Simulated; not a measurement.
## CaGe$_{2}$: how the k-point mesh moves the results

Level of theory: DFT PBE, scalar-relativistic, plane waves, PAW.

```
Ca Ge
1.0
     1.98769    1.14759    5.24761
    -1.98769    1.14759    5.24761
     0.00000   -2.29518    5.24761
Ca Ge
1 2
Cartesian
  0.0000 0.0000 0.0000
  0.0000 0.0000 12.5710
  0.0000 0.0000 3.1718
```

| Item | Value |
| --- | --- |
| plane-wave cutoff | 420 eV |
| occupation rule | Gaussian smearing, 0.1 eV |
| spin treatment | unpolarised |

The atoms stay fixed while the k-point mesh is varied. ΔE is the energy extrapolated to zero smearing, less that of the reference run (18×18×18). The cell isn't necessarily relaxed at this level. The meshes are Γ-centred. Pressure is positive in compression.

(1) One run gave ΔE = 0.36 meV/atom and P = 1.28 GPa. Which k-point mesh did it use, of 3×3×3, 6×6×6, 9×9×9, 12×12×12, 15×15×15?

Results:

(1) 12×12×12. All runs:

| mesh | ΔE (meV/atom) | P (GPa) | largest change of a force component (eV/Å) | irreducible points |
| --- | --- | --- | --- | --- |
| 3×3×3 | 152 | 2.25 | 0.116 | 6 |
| 6×6×6 | 11.7 | 1.34 | 0.009 | 32 |
| 9×9×9 | 1.25 | 1.28 | 0.001 | 85 |
| 12×12×12 | 0.36 | 1.28 | 0.001 | 189 |
| 15×15×15 | 0.13 | 1.28 | 0.000 | 344 |
| 18×18×18 | 0.00 | 1.28 | 0.000 | 580 |

4 further runs of this set didn't finish or converge.

Run times: 6 timed runs behind this (PBE single point; inputs of 3 atoms) took 0.61 to 24 s of wall time each (median 6.8 s), on 2 threads (processor not recorded). The program was a development build.
